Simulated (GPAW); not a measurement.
Runs of GPAW 26.7.0 on C. It takes space group P6_3/mmc (No. 194, hexagonal). Conventional cell: a = 2.522 Å, b = 2.522 Å, c = 8.237 Å, α = 90.00°, β = 90.00°, γ = 120.00°. Around C (site symmetry 3m) lie 4 C at 1.54 Å. Around C (site symmetry 3m) lie 4 C at 1.54 Å. This is a hexagonal form of diamond, not graphite.

| task | level | potentials or basis | cell | k mesh | cutoff (eV) | eigensolver | maxiter | band path | band points | optimizer | gap on the mesh (eV) | pressure (GPa) | largest force (eV/Å) |
| --- | --- | --- | --- | --- | --- | --- | --- | --- | --- | --- | --- | --- | --- |
| band structure | BLYP | PAW data sets generated in the run's folder for this functional, pw | as given | 7 × 7 × 2 | 800 | davidson | 150 | GMKGALHA,LM,KH | 80 | - | (b) | 11.1 | (a) |
| single point | PBE | GPAW PAW data sets (gpaw-data 1.2.1), pw | atoms moved at random, drawn with an rms of 0.05 Å | 12 × 12 × 4 | 800 | - | 150 | - | - | - | 3.69 | 4.2 | 4.04 |
| single point | LDA | the program's PAW data sets (release 1.2.1) made for this functional, pw | as given | 10 × 10 × 3 | 600 | - | 80 | - | - | - | 4.38 | -12.2 | 0.33 |
| relaxation of cell and atoms | r2SCAN+D4 | GPAW PAW data sets (gpaw-data 1.2.1), pw | relaxed | 7 × 7 × 2 | 800 | - | 150 | - | - | LBFGS | 4.82 | 0.2 | 0.01 |

Alike in all rows: no spin polarisation; smearing fermi-dirac 0.05 eV.

Estimate the missing entries.

(a) 0.34; (b) 4.75.

Caveats: an odd mesh through Γ misses points on the zone boundary, where band edges often lie (some runs); the cutoff is short for stress and forces, so pressures can be off by a GPa or more (some runs); the real-space grid changes only in steps as the cell moves (some runs); the PAW data sets were made with another functional, which shifts forces and pressure a little (some runs).

Wall times with 8 atoms in the input: LDA single point, 28 s; BLYP band structure, 2.2 min; r2SCAN+D4 cell relaxation, 13 min; PBE single point, 16 min. They ran on one thread of various Arm Neoverse and Intel Xeon processors. Each time covers all that its run computed. The hosts were shared with other jobs, which can slow a run.
